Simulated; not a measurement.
The system is TlBiSe2.

```
Bi Tl Se
1.0
     2.14116    1.23620    7.58498
    -2.14116    1.23620    7.58498
     0.00000   -2.47240    7.58498
Bi Tl Se
1 1 2
Direct
  0.00000 0.00000 0.00000
  0.50000 0.50000 0.50000
  0.26120 0.26120 0.26120
  0.73880 0.73880 0.73880
```

The cell comes from a database or a generator and needn't be the stable form of this composition.

- Program: an electronic-structure code
- Task: relaxation of cell and atoms
- Functional: LDA
- Potentials or basis: built-in PAW
- Cutoff: 420 eV (not typed: the program's choice for these potentials)
- k mesh: 7 × 7 × 7
- Occupations: fermi-dirac, width 0.05 eV
- Spin: no spin polarisation

At the start: volume 30.12 Å³/atom.

Q: Where does the relaxation end?

A: It ends after 6 steps and the volume is 27.74 Å³/atom (-7.9 %); space group R-3m (No. 166, to 0.05 Å).

The path:
```csv
step,energy change (eV),largest force (eV/Å),volume (Å³)
1,0.0000,0.0291,120.46
2,-0.0741,0.4226,110.24
3,-0.1028,0.0492,110.92
4,-0.1047,0.0250,110.77
5,-0.1069,0.0055,110.95
6,-0.1053,0.0053,110.95
```

Final structure:
```
Bi Tl Se
1.0
     2.10237    1.21380    7.24644
    -2.10237    1.21380    7.24644
     0.00000   -2.42761    7.24644
Bi Tl Se
1 1 2
Direct
  0.00000 0.00000 0.00000
  0.50000 0.50000 0.50000
  0.25788 0.25788 0.25788
  0.74212 0.74212 0.74212
```

Caveat: the plane-wave basis is chosen anew once the cell has moved, so the energies of steps on either side of that aren't comparable; the PAW data sets come from PBE, with cores solved anew for the run's functional, which leaves a small shift of forces and pressure.

Run time: the LDA cell relaxation behind this (4 atoms in its input) took 34 s of wall time on 2 threads of AMD EPYC (Zen 3), with a peak memory of 0.52 GiB. The command was `dft run input.yaml --threads 2 --pin off --max-ram 5632MiB --backend cpu --events-out ev --progress --plain --runs-dir out`. The host was shared, and the program was a development build.
